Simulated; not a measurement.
Yb, 1 atom in the cell. The structure is cubic, space group Im-3m (No. 229). The conventional cell has a = 4.303 Å, b = 4.303 Å, c = 4.303 Å, α = 90.00°, β = 90.00°, γ = 90.00°. Around Yb (site symmetry m-3m) lie 8 Yb at 3.73 Å. This isn't the form of Yb at room conditions, which is fcc.

- Program: an electronic-structure code
- Task: band structure
- Functional: r2SCAN
- Potentials or basis: all-electron LAPW, scalar-relativistic
- Cutoff: 184 eV (chosen from the basis error)
- Basis error allowed: 0.001 eV/atom
- k mesh: 9 × 9 × 9
- Occupations: fermi-dirac, width 0.05 eV
- Spin: collinear spin, ferromagnetic start
- Starting moments: [1.0] μB

Potentials or basis: all-electron LAPW, scalar-relativistic.

The run is started by

```console
$ dft run input.yaml --threads 2 --pin off --max-ram 6144MiB --backend cpu --events-out ev --progress --plain --runs-dir out
```

Hardware: 2 threads of Arm Neoverse V2 (shared host).

Task: How long does it take, and how much memory?

Result: It took 37 s on 2 threads of Arm Neoverse V2 (shared host), peak memory 0.43 GiB. Counts: scf iterations 52, plane waves 225, k points 35, bands 22.
